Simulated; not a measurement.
# Ta: from the listed structure to its properties

This session takes Ta and sets out to relax cell and atoms.

Method: DFT PBE, scalar-relativistic, plane waves, PAW.

## 1. The system as given

It takes space group P4_2/mnm (No. 136, tetragonal). The conventional cell has a = 10.224 Å, b = 10.224 Å, c = 5.303 Å, α = 90.00°, β = 90.00°, γ = 90.00°. Around Ta (site symmetry m) lie 6 Ta at 2.72 to 2.90 Å. Ta (site symmetry m) is surrounded by 12 Ta at 2.75 to 3.12 Å. Ta (site symmetry m) is surrounded by 7 Ta at 2.64 to 2.98 Å. Around Ta (site symmetry m2m) lie 9 Ta at 2.82 to 3.12 Å. Ta (site symmetry mmm) has 12 Ta at 2.75 to 3.06 Å as nearest neighbours.

As a file:

```cif
data_structure
_symmetry_space_group_name_H-M 'P4_2/mnm'
_symmetry_Int_Tables_number 136
_cell_length_a 10.2244
_cell_length_b 10.2244
_cell_length_c 5.3030
_cell_angle_alpha 90.000
_cell_angle_beta 90.000
_cell_angle_gamma 90.000
_cell_volume 554.37
loop_
_atom_site_label
_atom_site_type_symbol
_atom_site_symmetry_multiplicity
_atom_site_Wyckoff_symbol
_atom_site_fract_x
_atom_site_fract_y
_atom_site_fract_z
_atom_site_occupancy
Ta1 Ta 8 i 0.46547 0.87179 0.00000 1
Ta2 Ta 8 i 0.76068 0.43244 0.50000 1
Ta3 Ta 8 j 0.81879 0.18121 0.74933 1
Ta4 Ta 4 g 0.39497 0.60503 0.00000 1
Ta5 Ta 2 a 0.00000 0.00000 0.00000 1
```

The structure comes from the Materials Project (structure only).

(A quick probe on a coarse mesh, which set the mesh and smearing, is not shown.)

## 3. The relaxation

input.yaml

```yaml
crystal:
  lattice:
    - [10.224406015, 0.0, 0.0]
    - [0.0, 10.224406015, 0.0]
    - [0.0, 0.0, 5.3030315]
  atoms:
    - { symbol: Ta, position: [0.46547238, 0.87178958, 0.0] }
    - { symbol: Ta, position: [0.76067788, 0.43243926, 0.5] }
    - { symbol: Ta, position: [0.81879461, 0.18120539, 0.74932861] }
    - { symbol: Ta, position: [0.62821042, 0.96547238, 0.5] }
    - { symbol: Ta, position: [0.37178958, 0.03452762, 0.5] }
    - { symbol: Ta, position: [0.39496512, 0.60503488, 0.0] }
    - { symbol: Ta, position: [0.31879461, 0.31879461, 0.75067139] }
    - { symbol: Ta, position: [0.68120539, 0.68120539, 0.24932861] }
    - { symbol: Ta, position: [0.23932212, 0.56756074, 0.5] }
    - { symbol: Ta, position: [0.43243926, 0.76067788, 0.5] }
    - { symbol: Ta, position: [0.89496512, 0.89496512, 0.5] }
    - { symbol: Ta, position: [0.0, 0.0, 0.0] }
    - { symbol: Ta, position: [0.03452762, 0.37178958, 0.5] }
    - { symbol: Ta, position: [0.06756074, 0.26067788, 0.0] }
    - { symbol: Ta, position: [0.53452762, 0.12821042, 0.0] }
    - { symbol: Ta, position: [0.10503488, 0.10503488, 0.5] }
    - { symbol: Ta, position: [0.81879461, 0.18120539, 0.25067139] }
    - { symbol: Ta, position: [0.18120539, 0.81879461, 0.25067139] }
    - { symbol: Ta, position: [0.5, 0.5, 0.5] }
    - { symbol: Ta, position: [0.31879461, 0.31879461, 0.24932861] }
    - { symbol: Ta, position: [0.18120539, 0.81879461, 0.74932861] }
    - { symbol: Ta, position: [0.93243926, 0.73932212, 0.0] }
    - { symbol: Ta, position: [0.68120539, 0.68120539, 0.75067139] }
    - { symbol: Ta, position: [0.26067788, 0.06756074, 0.0] }
    - { symbol: Ta, position: [0.87178958, 0.46547238, 0.0] }
    - { symbol: Ta, position: [0.56756074, 0.23932212, 0.5] }
    - { symbol: Ta, position: [0.12821042, 0.53452762, 0.0] }
    - { symbol: Ta, position: [0.96547238, 0.62821042, 0.5] }
    - { symbol: Ta, position: [0.73932212, 0.93243926, 0.0] }
    - { symbol: Ta, position: [0.60503488, 0.39496512, 0.0] }
basis:
  ecutwfc: 420
kpoints:
  mp_grid: { grid: [4, 4, 8] }
hamiltonian:
  xc: pbe
scf:
  occupations: { method: gaussian, width: 0.1 }
output:
  forces: true
  stress: true
  eigenvalues: true
relax:
  adjacent_minimum: "off"
  f_tol: 0.005
  max_steps: 80
  cell: { stress_tol: 0.05 }
```

On the command line:

```bash
$ dft run input.yaml --threads 8 --pin off --max-ram 22528MiB --backend cpu --events-out ev --progress --plain --runs-dir out
```

What does the calculation give? Wanted: relaxed cell; volume.

**Answer**, as computed:

| quantity | value |
| --- | --- |
| relaxed cell | a = 10.246 Å, b = 10.246 Å, c = 5.335 Å, α = 90.00°, β = 90.00°, γ = 90.00° |
| space group (0.01 Å) | P4_2/mnm (No. 136) |
| volume | 18.67 Å³/atom |

The cell grew by 1.0 % in volume on relaxing. Measured lattice constant a of Ta: 10.194 Å (quoted in “Investigation of the structure of beta-Tantalum”, 2002, arxiv:cond-mat/0208122). This calculation gives 10.246 Å (+0.5 %). Against the measured lattice constant c of Ta, 5.313 Å (quoted in “Investigation of the structure of beta-Tantalum”, 2002, arxiv:cond-mat/0208122), the calculated 5.335 Å is off by +0.4 %. That is the cell relaxed with PBE, without thermal expansion or zero-point motion. Spin-orbit coupling is left out for Ta.

**Sources of the measured values.**

“Investigation of the structure of beta-Tantalum”, 2002, arxiv:cond-mat/0208122 quotes, for a bulk crystal of Ta: lattice constant a 10.194 Å; lattice constant c 5.313 Å.

Wall times with 30 atoms in the input: PBE single point, 21 s; PBE cell relaxation, 7.4 min. They ran on 8 threads of Intel Xeon at 2.5 GHz (Skylake/Cascade Lake). Each time covers all that its run computed. The hosts were shared, so the times are rough. The program was a development build.
